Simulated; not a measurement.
**WN: single points about a listed cell**

A set of self-consistent runs on WN under random distortions, swapped elements, distortions that keep the symmetry, other functionals, to map its energy surface near the listed cell.

Program: an electronic-structure code. Level of theory: DFT PBE, scalar-relativistic, plane waves, PAW. These are calculated values, not measurements.

1 further run of the same task is left out (set aside as unsound or not needed).

### 1 The system as given

It takes space group Fm-3m (No. 225, cubic). The conventional cell has a = 4.130 Å, b = 4.130 Å, c = 4.130 Å, α = 90.00°, β = 90.00°, γ = 90.00°. W (site symmetry m-3m) has 6 N at 2.06 to 2.07 Å as nearest neighbours. N (site symmetry m-3m) is surrounded by 6 W at 2.06 to 2.07 Å.

Structure file:

```cif
data_structure
_symmetry_space_group_name_H-M 'Fm-3m'
_symmetry_Int_Tables_number 225
_cell_length_a 4.1300
_cell_length_b 4.1300
_cell_length_c 4.1300
_cell_angle_alpha 90.000
_cell_angle_beta 90.000
_cell_angle_gamma 90.000
_cell_volume 70.44
loop_
_atom_site_label
_atom_site_type_symbol
_atom_site_symmetry_multiplicity
_atom_site_Wyckoff_symbol
_atom_site_fract_x
_atom_site_fract_y
_atom_site_fract_z
_atom_site_occupancy
W1 W 4 a 0.00000 0.00000 0.00000 1
N1 N 4 b 0.50000 0.00000 0.00000 1
```

The structure comes from the Crystallography Open Database.

### 2 Random moves and strain, cell strained

What differs from the listed cell: strain xx, yy, zz, yz, xz, xy = +2.0, +6.1, +3.4, -0.5, +0.3, -3.0 %; atoms moved by 0.06 Å root mean square, at most 0.06 Å.

File input.yaml:

```yaml
crystal:
  lattice:
    - [-0.0563332, 2.18033025, 2.12535995]
    - [2.11156575, -0.07225435, 2.1412811]
    - [2.04399895, 2.1286846, -0.00468755]
  atoms:
    - { symbol: W, position: [0.0106174334, 0.0179249395, -0.015440678] }
    - { symbol: "N", position: [0.4893825666, 0.4820750605, 0.515440678] }
basis:
  ecutwfc: 420
kpoints:
  mp_grid: { grid: [14, 14, 16] }
hamiltonian:
  xc: pbe
scf:
  occupations: { method: gaussian, width: 0.1 }
output:
  forces: true
  stress: true
  eigenvalues: true
```

Run with:

```console
$ dft run input.yaml --threads 1 --pin off --max-ram 1331MiB --backend cpu --events-out ev --progress --plain --runs-dir out
```

Output:

```text
Warning: RAYON_NUM_THREADS=1 ignored (pool sized by the plan → 1); use --threads N
Engine: dft, x86_64-unknown-linux-gnu
Pseudopotentials: kind: paw
Pseudopotential: W, paw, valence charge 14, recommended cutoff 420 eV (normal), W.paw
Pseudopotential: N, paw, valence charge 5, recommended cutoff 420 eV (normal), N.paw
Functional definition: PBE
  parameter kappa = 0.804
  parameter beta = 0.06672455060314922
  exchange = pbe_x(kappa = kappa, mu = beta*pi^2/3)
  correlation = pbe_c(beta = beta)
Crystal: 2 atoms, lattice volume = 19.688 Å³
Basis set: ecut = 420 eV, 373 PW (Γ), exchange–correlation on 48×48×40 points (8 copies of the dense FFT grid, shifted against one another)
Bands: 14, of which v1, the nominal top of the filled ones, is band 10 counted from 1 (9 counted from 0)
Symmetry: 1 space group operations
Space group: P1 (ITA 1), of the structure as read, at distance tolerance 2.7e-5 Å
k-points: 1572 of 3136 (time reversal used)
Non-local potential: W, projectors of the file, l = 0: 3, l = 1: 2, l = 2: 2, l = 3: 1
Non-local potential: N, projectors of the file, l = 0: 2, l = 1: 2, l = 2: 1
PAW form: soft (Blöchl's): semilocal exchange-correlation on the pseudo side does not see the compensation charge
PAW one-centre angular grid: W, 590 points (default); XC on 64 Gauss nodes
PAW one-centre angular grid: N, 110 points (default); XC on 64 Gauss nodes
Initial density: superposition of atomic densities (neutral atoms: chi_scale 0, normalization atom), corrected by the library's trained network
Initial wavefunctions: pseudopotential atomic-orbital guess
Functional: x = pbe(κ = 0.804, μ = 0.2195149727645171), c = pbe(β = 0.06672455060314922)
SCF iter   1: F=—  HF=-10768.082130 eV  |F-HF|=—  |Δ(HF+E_count)|=         —  Δρ=5.05e-3  dr2=2.06e-3  ethr=1.77e-3  ⟨swp⟩=5.0  Hψ=102069  notcnv=0
preconditioner: auto → none  [metal: Δε(μ)=0.002 eV  Ē_g=11.729 eV  σ=0.100 eV  W_gap=0.01  n_scr=8 (ndim 8)  ℏωp=27.8 eV  f_vac=0.000  D(μ)=1.19/eV (n_scr^D=14)  sad-step TF]
SCF iter   2: F=—  HF=-10768.082715 eV  |F-HF|=—  |Δ(HF+E_count)|=   5.85e-4  Δρ=2.82e-3  dr2=6.95e-4  ethr=1.09e-5  ⟨swp⟩=2.2  Hψ=41237  notcnv=0
SCF iter   3: F=—  HF=-10768.082871 eV  |F-HF|=—  |Δ(HF+E_count)|=   1.56e-4  Δρ=2.98e-4  dr2=1.12e-5  ethr=3.66e-6  ⟨swp⟩=2.5  Hψ=32325  notcnv=0
SCF iter   4: F=—  HF=-10768.082867 eV  |F-HF|=—  |Δ(HF+E_count)|=   4.68e-6  Δρ=6.89e-5  dr2=3.25e-7  ethr=5.87e-8  ⟨swp⟩=2.0  Hψ=34434  notcnv=0
iter 5 did not close the SCF: its close was put off for the readings that it lacked (scf_convergence_deferred on its scf_iter line)
SCF iter   5: F=-10768.082867 eV  HF=-10768.082867 eV  |F-HF|=8.11e-9  |Δ(HF+E_count)|=   1.59e-7  Δρ=1.24e-5  dr2=1.95e-8  ethr=1.71e-9  ⟨swp⟩=2.2  Hψ=36508  notcnv=0
SCF iter   6: F=-10768.082867 eV  HF=-10768.082867 eV  |F-HF|=1.00e-9  |Δ(HF+E_count)|=  6.26e-10  Δρ=3.13e-6  dr2=1.44e-9  ethr=1.03e-10  ⟨swp⟩=3.2  Hψ=79889  notcnv=0
SCF 1 converged in 6 iterations: F = -10768.082867 eV  dr2 = 1.44e-9
SCF converged after 6 iterations
Free energy (F): -10768.082867 eV
Harris-Foulkes:  -10768.082867 eV  (|F-HF|=1.00e-9)
Internal energy: -10768.076926 eV  (E = F + TS)
E sigma→0 (E₀):  -10768.079896 eV
Entropy (-TS):   -0.005941 eV (-2.971 meV/atom)
Fermi energy:    23.900990 eV
--- Per-component energies (eV) ---
  E_band       = -24.850306
  E_kinetic    = 589.495787
  E_local      = -659.783716  (includes V_loc(G=0)·N_el)
  E_nonlocal   = 46.880787
  E_hartree    = 230.680651
  E_xc         = -328.852209
  E_vxc        = -317.746078  (∫ρ·V_xc dr)
  E_paw        = -8690.514615  (= ΣΔE_a)
  E_vpaw       = -145.058024  (= ΣTr[D̂ρ^β])
  E_aug_tail   = 0.000037  (compensation charges beyond the density's cutoff)
  E_ewald      = -1955.983648
  E_smearing   = -0.005941  (= −TS)
  E_closure    = -0.000000  (closes the sum)
  Σ components = -10768.082867   (vs F -10768.082867, Δ=0.00e0)
--- Forces (eV/Å), atoms counted from 1 ---
  atom   1  W     -0.11957524     0.03948755    -0.61342667
  atom   2  N      0.11957410    -0.03948720     0.61341409
  max |Σ_I F_I| component: 1.26e-5 eV/Å
--- Stress (GPa, compression-positive) ---
       28.960252      -4.729211      -0.443382
       -4.729210      10.365540      -0.262192
       -0.443382      -0.262192      27.241658
  P = ⅓ Tr σ = 22.1891 GPa (221.891 kbar)
--- Band table (eV; the first three rows and the last of 1572) ---
  k-point 0: bands = ["-51.6909", "-15.7727", "-15.7509", "-15.6263", "4.1896", "18.8104", "19.2271", "19.4000", "20.6821", "20.9660", "21.6761", "22.5982", "23.4514", "25.8856"]
  k-point 1: bands = ["-51.6887", "-15.7780", "-15.7633", "-15.6499", "4.2913", "18.4877", "18.7432", "19.2877", "20.7998", "20.8801", "21.6313", "23.1544", "23.9319", "26.2040"]
  k-point 2: bands = ["-51.6822", "-15.8324", "-15.7779", "-15.6976", "4.5860", "17.6370", "17.9916", "18.6181", "20.9380", "21.2036", "21.7326", "24.2875", "24.9869", "26.9968"]
  k-point 1571: bands = ["-51.6301", "-16.5176", "-15.8534", "-15.8133", "7.5470", "12.6267", "15.0503", "15.4819", "24.5217", "24.6458", "25.6711", "27.3328", "30.5149", "31.2978"]
```

Wall time 75 s (1 thread of an x86-64 CPU, shared host); peak memory 0.79 GiB.

### 3 Substitution of an element, cell strained: W → Hf, first probe

Against the listed cell: Hf takes all sites of W, and lengths are scaled by 1.033 as a first guess of the size; strain xx, yy, zz, yz, xz, xy = +1.0, +1.0, +1.0, +0.0, +0.0, +0.0 %.

File input.yaml:

```yaml
crystal:
  lattice:
    - [0.0, 2.1558541861, 2.1558541861]
    - [2.1558541861, 0.0, 2.1558541861]
    - [2.1558541861, 2.1558541861, 0.0]
  atoms:
    - { symbol: Hf, position: [0.0, 0.0, 0.0] }
    - { symbol: "N", position: [0.5, 0.5, 0.5] }
basis:
  ecutwfc: 420
kpoints:
  mp_grid: { grid: [8, 8, 8] }
hamiltonian:
  xc: pbe
scf:
  occupations: { method: gaussian, width: 0.1 }
output:
  forces: true
  stress: true
  eigenvalues: true
```

Run with:

```console
$ dft run input.yaml --threads 1 --pin off --max-ram 1331MiB --backend cpu --events-out ev --progress --plain --runs-dir out
```

Output:

```text
Warning: RAYON_NUM_THREADS=1 ignored (pool sized by the plan → 1); use --threads N
[... 2 set-up lines as earlier in the session ...]
Pseudopotential: Hf, paw, valence charge 26, recommended cutoff 420 eV (normal), Hf.paw
[... 6 set-up lines as earlier in the session ...]
Crystal: 2 atoms, lattice volume = 20.040 Å³
Basis set: ecut = 420 eV, 387 PW (Γ), exchange–correlation on 48×48×48 points (8 copies of the dense FFT grid, shifted against one another)
Bands: 20, of which v1, the nominal top of the filled ones, is band 16 counted from 1 (15 counted from 0)
Symmetry: 48 space group operations
Space group: Fm-3m (ITA 225), of the structure as read, at distance tolerance 2.7e-5 Å
k-points: 29 of 512
Non-local potential: Hf, projectors of the file, l = 0: 3, l = 1: 2, l = 2: 2, l = 3: 3
[... 2 set-up lines as earlier in the session ...]
PAW one-centre angular grid: Hf, 590 points (default); XC on 64 Gauss nodes
[... 4 set-up lines as earlier in the session ...]
SCF iter   1: F=—  HF=-16108.109685 eV  |F-HF|=—  |Δ(HF+E_count)|=         —  Δρ=2.67e-3  dr2=6.82e-4  ethr=1.77e-3  ⟨swp⟩=5.2  Hψ=2567  notcnv=0
preconditioner: auto → Kerker (q_TF=auto, 2.934 Å⁻¹)  [metal: Δε(μ)=0.060 eV  Ē_g=19.755 eV  σ=0.100 eV  W_gap=0.32  n_scr=14 (ndim 8)  ℏωp=44.7 eV  f_vac=0.000  D(μ)=0.86/eV (n_scr^D=8)]
SCF iter   2: F=—  HF=-16108.110323 eV  |F-HF|=—  |Δ(HF+E_count)|=   6.38e-4  Δρ=1.59e-3  dr2=2.05e-4  ethr=2.20e-6  ⟨swp⟩=2.2  Hψ=1187  notcnv=0
SCF iter   3: F=—  HF=-16108.110295 eV  |F-HF|=—  |Δ(HF+E_count)|=   2.82e-5  Δρ=3.89e-4  dr2=2.39e-5  ethr=6.62e-7  ⟨swp⟩=2.7  Hψ=1039  notcnv=0
SCF iter   4: F=—  HF=-16108.110289 eV  |F-HF|=—  |Δ(HF+E_count)|=   5.65e-6  Δρ=1.35e-4  dr2=1.95e-6  ethr=7.71e-8  ⟨swp⟩=2.0  Hψ=990  notcnv=0
SCF iter   5: F=—  HF=-16108.110287 eV  |F-HF|=—  |Δ(HF+E_count)|=   1.85e-6  Δρ=9.90e-5  dr2=1.32e-6  ethr=6.30e-9  ⟨swp⟩=2.1  Hψ=1021  notcnv=0
SCF iter   6: F=-16108.110288 eV  HF=-16108.110288 eV  |F-HF|=1.44e-8  |Δ(HF+E_count)|=   3.72e-7  Δρ=1.14e-5  dr2=2.53e-8  ethr=3.23e-10  ⟨swp⟩=5.0  Hψ=2740  notcnv=0
SCF 1 converged in 6 iterations: F = -16108.110288 eV  dr2 = 2.53e-8
SCF converged after 6 iterations
Free energy (F): -16108.110288 eV
Harris-Foulkes:  -16108.110288 eV  (|F-HF|=1.44e-8)
Internal energy: -16108.105907 eV  (E = F + TS)
E sigma→0 (E₀):  -16108.108097 eV
Entropy (-TS):   -0.004381 eV (-2.190 meV/atom)
Fermi energy:    27.521943 eV
--- Per-component energies (eV) ---
  E_band       = 300.075596
  E_kinetic    = 569.939365
  E_local      = -4314.906715  (includes V_loc(G=0)·N_el)
  E_nonlocal   = -1196.371708
  E_hartree    = 2096.831352
  E_xc         = -365.637647
  E_vxc        = -350.137662  (∫ρ·V_xc dr)
  E_paw        = -7058.030463  (= ΣΔE_a)
  E_vpaw       = 1397.878375  (= ΣTr[D̂ρ^β])
  E_aug_tail   = 0.000096  (compensation charges beyond the density's cutoff)
  E_ewald      = -5839.930188
  E_smearing   = -0.004381  (= −TS)
  E_closure    = -0.000000  (closes the sum)
  Σ components = -16108.110288   (vs F -16108.110288, Δ=0.00e0)
--- Forces (eV/Å), atoms counted from 1 ---
  atom   1  Hf    -0.00000000     0.00000000    -0.00000000
  atom   2  N      0.00000000    -0.00000000    -0.00000000
  max |Σ_I F_I| component: 5.55e-30 eV/Å
--- Stress (GPa, compression-positive) ---
       59.558364      -0.000000      -0.000000
       -0.000000      59.558364       0.000000
       -0.000000      -0.000000      59.558364
  P = ⅓ Tr σ = 59.5584 GPa (595.584 kbar)
--- Band table (eV; the first three rows and the last of 29) ---
  k-point 0: bands = ["-34.8499", "-3.1582", "-3.1582", "-3.1582", "9.1760", "15.2533", "15.2533", "15.2533", "15.3211", "15.4790", "15.4790", "15.4790", "24.5001", "24.5001", "24.5001", "27.0251", "27.0251", "27.0251", "29.7871", "29.7871"]
  k-point 1: bands = ["-34.8326", "-3.4225", "-3.1772", "-3.1772", "9.6431", "15.2539", "15.2739", "15.2739", "15.3329", "15.4620", "15.4620", "15.4796", "23.0585", "23.5052", "23.5052", "27.4822", "27.6163", "27.6163", "31.1359", "31.1359"]
  k-point 2: bands = ["-34.7907", "-4.0070", "-3.2226", "-3.2226", "10.7721", "15.2841", "15.3283", "15.3283", "15.3648", "15.4257", "15.4257", "15.4813", "20.7376", "21.9965", "21.9965", "28.2704", "29.0394", "29.0394", "33.5245", "33.8411"]
  k-point 28: bands = ["-34.6917", "-4.0614", "-4.0614", "-3.7345", "11.0946", "15.3331", "15.3686", "15.3686", "15.4069", "15.4069", "15.4464", "15.4931", "20.8258", "21.8672", "21.8672", "28.8355", "28.8355", "34.1633", "34.5193", "35.0485"]
```

Wall time 2.6 s (1 thread of an x86-64 CPU, shared host); peak memory 0.31 GiB.

### 4 One element swapped, cell strained: W → Hf

input.yaml, as its differences from that of step 3:

```diff
@@ -11,3 +11,3 @@
 kpoints:
-  mp_grid: { grid: [8, 8, 8] }
+  mp_grid: { grid: [16, 16, 16] }
 hamiltonian:
```

Run with:

```console
$ dft run input.yaml --threads 1 --pin off --max-ram 1331MiB --backend cpu --events-out ev --progress --plain --runs-dir out
```

Output:

```text
Warning: RAYON_NUM_THREADS=1 ignored (pool sized by the plan → 1); use --threads N
[... 9 set-up lines as earlier in the session ...]
Crystal: 2 atoms, lattice volume = 20.040 Å³
Basis set: ecut = 420 eV, 387 PW (Γ), exchange–correlation on 48×48×48 points (8 copies of the dense FFT grid, shifted against one another)
Bands: 20, of which v1, the nominal top of the filled ones, is band 16 counted from 1 (15 counted from 0)
[... 2 set-up lines as earlier in the session ...]
k-points: 145 of 4096
[... 8 set-up lines as earlier in the session ...]
SCF iter   1: F=—  HF=-16108.132322 eV  |F-HF|=—  |Δ(HF+E_count)|=         —  Δρ=2.20e-3  dr2=3.31e-4  ethr=1.77e-3  ⟨swp⟩=5.3  Hψ=13143  notcnv=0
preconditioner: auto → Kerker (q_TF=auto, 2.934 Å⁻¹)  [metal: Δε(μ)=0.008 eV  Ē_g=19.759 eV  σ=0.100 eV  W_gap=0.04  n_scr=14 (ndim 8)  ℏωp=44.7 eV  f_vac=0.000  D(μ)=0.60/eV (n_scr^D=0)]
SCF iter   2: F=—  HF=-16108.132972 eV  |F-HF|=—  |Δ(HF+E_count)|=   6.50e-4  Δρ=1.36e-3  dr2=1.33e-4  ethr=1.07e-6  ⟨swp⟩=2.5  Hψ=6309  notcnv=0
SCF iter   3: F=—  HF=-16108.132967 eV  |F-HF|=—  |Δ(HF+E_count)|=   5.27e-6  Δρ=2.32e-4  dr2=9.76e-6  ethr=4.31e-7  ⟨swp⟩=2.0  Hψ=4988  notcnv=0
SCF iter   4: F=—  HF=-16108.132958 eV  |F-HF|=—  |Δ(HF+E_count)|=   8.46e-6  Δρ=1.26e-4  dr2=1.80e-6  ethr=3.15e-8  ⟨swp⟩=2.3  Hψ=5091  notcnv=0
SCF iter   5: F=—  HF=-16108.132959 eV  |F-HF|=—  |Δ(HF+E_count)|=   2.11e-7  Δρ=6.02e-5  dr2=6.08e-7  ethr=5.80e-9  ⟨swp⟩=2.0  Hψ=4621  notcnv=0
SCF iter   6: F=-16108.132959 eV  HF=-16108.132959 eV  |F-HF|=3.11e-8  |Δ(HF+E_count)|=   8.78e-8  Δρ=1.59e-5  dr2=3.97e-8  ethr=3.23e-10  ⟨swp⟩=4.4  Hψ=13626  notcnv=0
SCF 1 converged in 6 iterations: F = -16108.132959 eV  dr2 = 3.97e-8
SCF converged after 6 iterations
Free energy (F): -16108.132959 eV
Harris-Foulkes:  -16108.132959 eV  (|F-HF|=3.11e-8)
Internal energy: -16108.129944 eV  (E = F + TS)
E sigma→0 (E₀):  -16108.131451 eV
Entropy (-TS):   -0.003015 eV (-1.507 meV/atom)
Fermi energy:    27.523095 eV
--- Per-component energies (eV) ---
  E_band       = 300.196114
  E_kinetic    = 569.913767
  E_local      = -4315.050242  (includes V_loc(G=0)·N_el)
  E_nonlocal   = -1196.382198
  E_hartree    = 2096.976812
  E_xc         = -365.632375
  E_vxc        = -350.134668  (∫ρ·V_xc dr)
  E_paw        = -7058.025616  (= ΣΔE_a)
  E_vpaw       = 1397.887304  (= ΣTr[D̂ρ^β])
  E_aug_tail   = 0.000096  (compensation charges beyond the density's cutoff)
  E_ewald      = -5839.930188
  E_smearing   = -0.003015  (= −TS)
  E_closure    = -0.000000  (closes the sum)
  Σ components = -16108.132959   (vs F -16108.132959, Δ=0.00e0)
--- Forces (eV/Å), atoms counted from 1 ---
  atom   1  Hf     0.00000000     0.00000000    -0.00000000
  atom   2  N      0.00000000    -0.00000000    -0.00000000
  max |Σ_I F_I| component: 7.95e-30 eV/Å
--- Stress (GPa, compression-positive) ---
       59.148917       0.000000      -0.000000
        0.000000      59.148917       0.000000
       -0.000000       0.000000      59.148917
  P = ⅓ Tr σ = 59.1489 GPa (591.489 kbar)
--- Band table (eV; the first three rows and the last of 145) ---
  k-point 0: bands = ["-34.8395", "-3.1488", "-3.1488", "-3.1488", "9.1668", "15.2621", "15.2621", "15.2621", "15.3309", "15.4886", "15.4886", "15.4886", "24.4877", "24.4877", "24.4877", "27.0284", "27.0284", "27.0284", "29.7913", "29.7913"]
  k-point 1: bands = ["-34.8351", "-3.2190", "-3.1537", "-3.1537", "9.2886", "15.2619", "15.2674", "15.2674", "15.3339", "15.4841", "15.4841", "15.4887", "24.0418", "24.1827", "24.1827", "27.1926", "27.1940", "27.1940", "30.1698", "30.1698"]
  k-point 2: bands = ["-34.8223", "-3.4134", "-3.1678", "-3.1678", "9.6338", "15.2627", "15.2827", "15.2827", "15.3427", "15.4716", "15.4716", "15.4892", "23.0498", "23.4956", "23.4956", "27.4832", "27.6192", "27.6192", "31.1376", "31.1376"]
  k-point 144: bands = ["-34.6812", "-4.0526", "-4.0526", "-3.7257", "11.0840", "15.3423", "15.3780", "15.3780", "15.4162", "15.4162", "15.4563", "15.5021", "20.8181", "21.8619", "21.8619", "28.8339", "28.8339", "34.1704", "34.5212", "35.0525"]
```

Wall time 7 s (1 thread of an x86-64 CPU, shared host); peak memory 0.36 GiB.

### 5 Functional and cell changed: PBEsol

What differs from the listed cell: strain xx, yy, zz, yz, xz, xy = -0.5, -0.5, -0.5, +0.0, +0.0, +0.0 %.

File input.yaml:

```yaml
crystal:
  lattice:
    - [0.0, 2.0553771, 2.0553771]
    - [2.0553771, 0.0, 2.0553771]
    - [2.0553771, 2.0553771, 0.0]
  atoms:
    - { symbol: W, position: [0.0, 0.0, 0.0] }
    - { symbol: "N", position: [0.5, 0.5, 0.5] }
basis:
  ecutwfc: 420
kpoints:
  mp_grid: { grid: [18, 18, 18] }
hamiltonian:
  xc: pbesol
scf:
  occupations: { method: gaussian, width: 0.1 }
output:
  forces: true
  stress: true
  eigenvalues: true
```

Run with:

```console
$ dft run input.yaml --threads 1 --pin off --max-ram 1331MiB --backend cpu --events-out ev --progress --plain --runs-dir out
```

Output:

```text
Warning: RAYON_NUM_THREADS=1 ignored (pool sized by the plan → 1); use --threads N
[... 4 set-up lines as earlier in the session ...]
Functional definition: PBEsol
  exchange = pbesol_x
  correlation = pbesol_c
Crystal: 2 atoms, lattice volume = 17.366 Å³
Basis set: ecut = 420 eV, 331 PW (Γ), exchange–correlation on 40×40×40 points (8 copies of the dense FFT grid, shifted against one another)
Bands: 14, of which v1, the nominal top of the filled ones, is band 10 counted from 1 (9 counted from 0)
[... 1 set-up line as earlier in the session ...]
Space group: Fm-3m (ITA 225), of the structure as read, at distance tolerance 2.6e-5 Å
k-points: 195 of 5832
[... 3 set-up lines as earlier in the session ...]
PAW frozen core: W, regenerated for the run's functional, and the local potential with it (the file was generated under x = pbe(κ = 0.804, μ = 0.2195149727645171), c = pbe(β = 0.06672455060314922))
PAW frozen core: N, regenerated for the run's functional, and the local potential with it (the file was generated under x = pbe(κ = 0.804, μ = 0.2195149727645171), c = pbe(β = 0.06672455060314922))
[... 4 set-up lines as earlier in the session ...]
Functional: x = pbesol(κ = 0.804, μ = 0.12345679012345678), c = pbesol(β = 0.046)
SCF iter   1: F=—  HF=-10634.251730 eV  |F-HF|=—  |Δ(HF+E_count)|=         —  Δρ=1.44e-2  dr2=3.41e-2  ethr=1.77e-3  ⟨swp⟩=5.0  Hψ=12903  notcnv=0
preconditioner: auto → none  [metal: Δε(μ)=0.030 eV  Ē_g=13.108 eV  σ=0.100 eV  W_gap=0.17  n_scr=8 (ndim 8)  ℏωp=29.6 eV  f_vac=0.000  D(μ)=0.79/eV (n_scr^D=8)  sad-step TF]
SCF iter   2: F=—  HF=-10634.246837 eV  |F-HF|=—  |Δ(HF+E_count)|=   4.89e-3  Δρ=9.12e-3  dr2=1.48e-2  ethr=1.79e-4  ⟨swp⟩=1.0  Hψ=4290  notcnv=0
SCF iter   3: F=—  HF=-10634.243046 eV  |F-HF|=—  |Δ(HF+E_count)|=   3.79e-3  Δρ=9.54e-4  dr2=9.73e-5  ethr=7.80e-5  ⟨swp⟩=2.1  Hψ=3537  notcnv=0
SCF iter   4: F=—  HF=-10634.243003 eV  |F-HF|=—  |Δ(HF+E_count)|=   4.38e-5  Δρ=1.70e-4  dr2=3.22e-6  ethr=5.12e-7  ⟨swp⟩=2.0  Hψ=4367  notcnv=0
iter 5 did not close the SCF: its close was put off for the readings that it lacked (scf_convergence_deferred on its scf_iter line)
SCF iter   5: F=-10634.243002 eV  HF=-10634.243002 eV  |F-HF|=4.24e-8  |Δ(HF+E_count)|=   2.68e-7  Δρ=2.49e-5  dr2=6.43e-8  ethr=1.70e-8  ⟨swp⟩=2.3  Hψ=3585  notcnv=0
SCF iter   6: F=-10634.243002 eV  HF=-10634.243002 eV  |F-HF|=4.00e-11  |Δ(HF+E_count)|=   2.20e-8  Δρ=1.49e-6  dr2=7.89e-11  ethr=3.38e-10  ⟨swp⟩=4.8  Hψ=12437  notcnv=0
SCF 1 converged in 6 iterations: F = -10634.243002 eV  dr2 = 7.89e-11
SCF converged after 6 iterations
Free energy (F): -10634.243002 eV
Harris-Foulkes:  -10634.243002 eV  (|F-HF|=4.00e-11)
Internal energy: -10634.239087 eV  (E = F + TS)
E sigma→0 (E₀):  -10634.241045 eV
Entropy (-TS):   -0.003915 eV (-1.958 meV/atom)
Fermi energy:    27.363588 eV
--- Per-component energies (eV) ---
  E_band       = 30.309168
  E_kinetic    = 600.526798
  E_local      = -555.712500  (includes V_loc(G=0)·N_el)
  E_nonlocal   = 50.457285
  E_hartree    = 202.578099
  E_xc         = -330.055235
  E_vxc        = -321.629555  (∫ρ·V_xc dr)
  E_paw        = -8560.401085  (= ΣΔE_a)
  E_vpaw       = -148.489225  (= ΣTr[D̂ρ^β])
  E_aug_tail   = 0.000054  (compensation charges beyond the density's cutoff)
  E_ewald      = -2041.882394
  E_core_change = 0.249891  (= ΣΔE_core)
  E_smearing   = -0.003915  (= −TS)
  E_closure    = 0.000000  (closes the sum)
  Σ components = -10634.243002   (vs F -10634.243002, Δ=0.00e0)
--- Forces (eV/Å), atoms counted from 1 ---
  atom   1  W     -0.00000000     0.00000000    -0.00000000
  atom   2  N      0.00000000    -0.00000000     0.00000000
  max |Σ_I F_I| component: 4.47e-30 eV/Å
--- Stress (GPa, compression-positive) ---
       75.492975       0.000000      -0.000000
        0.000000      75.492975      -0.000000
        0.000000       0.000000      75.492975
  P = ⅓ Tr σ = 75.4930 GPa (754.930 kbar)
--- Band table (eV; the first three rows and the last of 195) ---
  k-point 0: bands = ["-48.3562", "-12.3145", "-12.3145", "-12.3145", "6.3396", "22.5881", "22.5881", "22.5881", "23.3873", "23.3873", "23.3873", "25.8305", "25.8305", "30.2018"]
  k-point 1: bands = ["-48.3533", "-12.3563", "-12.3181", "-12.3181", "6.4402", "21.9391", "22.1039", "22.1039", "23.5836", "23.5836", "23.8188", "26.3192", "26.3192", "30.4211"]
  k-point 2: bands = ["-48.3449", "-12.4752", "-12.3284", "-12.3284", "6.7329", "20.8689", "21.2323", "21.2323", "23.9392", "23.9392", "24.3191", "27.4285", "27.4285", "31.0103"]
  k-point 194: bands = ["-48.2259", "-13.1278", "-13.0138", "-12.7709", "8.6953", "18.0635", "18.9512", "19.0296", "25.4304", "26.8003", "30.1006", "31.2581", "31.8395", "38.7298"]
```

Wall time 6.2 s (1 thread of an x86-64 CPU, shared host); peak memory 0.35 GiB.

(Part 1 of 2 ends here.)
